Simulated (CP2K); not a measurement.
# Ti2Pd in CP2K: the effect of dispersion

Ti2Pd:

```xyz
3
Lattice="5.4813 0.0000 0.0000 3.7394 4.0077 0.0000 -4.6103 -2.0039 2.1850" Properties=species:S:1:pos:R:3 pbc="T T T"
Pd    0.0000    0.0000    0.0000
Ti    6.0857    2.6451    0.0000
Ti    3.1350    1.3626    0.0000
```

Alike in all runs:

| Quantity | Value |
| --- | --- |
| Program | CP2K 2026.2 |
| Task | single point |
| Functional | PBEsol |
| Potentials or basis | POTENTIAL_UZH Pd GTH-PBE-q18, Ti GTH-PBE-q12; TZVP-MOLOPT-PBE-GTH basis |
| Density cutoff | 6803 eV |
| k mesh | 12 × 12 × 12 |
| Occupations | fermi-dirac, width 0.05 eV |
| Spin | no spin polarisation |

```tsv
dispersion	pressure (GPa)
none	-2.8
D3	-7.6
D3(BJ)	-9.1
D4	?
D3(BJ)+ATM	-7.9
```

Task: What does the run with dispersion D4 give?

Result: Pressure -4.3 GPa.

Caveats: the potentials were made for another functional, which shifts forces and pressure; the basis of atomic orbitals isn't converged, which shifts pressures, moduli and gaps; pairwise dispersion overbinds metals, which lowers pressure and volume (some runs).

Timing: 5 timed runs behind this (inputs of 3 atoms) took 7 to 8.3 min of wall time each (median 7.8 min), on one thread of Intel Xeon Platinum 8488C (Sapphire Rapids). For example: PBEsol single point, 7 min; PBEsol+D4 single point, 7.9 min. This isn't a like-for-like benchmark. The hosts were shared with other jobs.
